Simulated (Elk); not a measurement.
# SnP: the cost of one run

Computed with Elk 11.2.3 (patched build) (DFT PBEsol, all-electron APW+lo, scalar-relativistic unless said, unless a step's input says otherwise).

4 further runs of the same task are left out: 1 that didn't finish, 3 set aside as unsound or not needed.

**1. Starting point**

Symmetry: I4mm, No. 107, tetragonal system. Conventional cell: a = 3.831 Å, b = 3.831 Å, c = 5.963 Å, α = 90.00°, β = 90.00°, γ = 90.00°. Sn (site symmetry 4mm) has 5 P at 2.55 to 2.74 Å as nearest neighbours. P (site symmetry 4mm) is surrounded by 5 Sn at 2.55 to 2.74 Å.

As a file:

```
CELL_PARAMETERS angstrom
-1.91550 1.91550 2.98150
1.91550 -1.91550 2.98150
1.91550 1.91550 -2.98150
ATOMIC_POSITIONS crystal
Sn 0.00000 0.00000 0.00000
P 0.42800 0.42800 0.00000
```

Cartesian axes are those of the input's lattice vectors. The structure goes back to a database entry.

**2. Reference run, ground state, Elk**

Input file elk.in:

```
tasks
  0

xctype
  22

rgkmax
  7.5

gmaxvr
  14.0

lmaxapw
  9

lmaxo
  7

lmaxi
  2

nrmtscf
  1.5

lradstp
  4

nempty
  5

epspot
  1e-06

epsengy
  0.0001

maxscl
  150

swidth
  0.001

sppath
  './'

avec
  -3.61977039172 3.61977039172 5.63421844057
  3.61977039172 -3.61977039172 5.63421844057
  3.61977039172 3.61977039172 -5.63421844057

atoms
  2
  'Sn.in'
  1
  0.000000000000 0.000000000000 0.000000000000   0.000 0.000 0.000
  'P.in'
  1
  0.428000000000 0.428000000000 0.000000000000   0.000 0.000 0.000

ngridk
  8 8 8
```

The species files are Elk's own, with muffin-tin radii of P 2.03, Sn 2.4 bohr and local orbitals added for P d.

On the command line:

```
$ OMP_NUM_THREADS=1 elk
```

What time and memory should one allow on 1 thread of Arm Neoverse V1, shared host?

About 44 s, with a peak of 0.07 GiB.
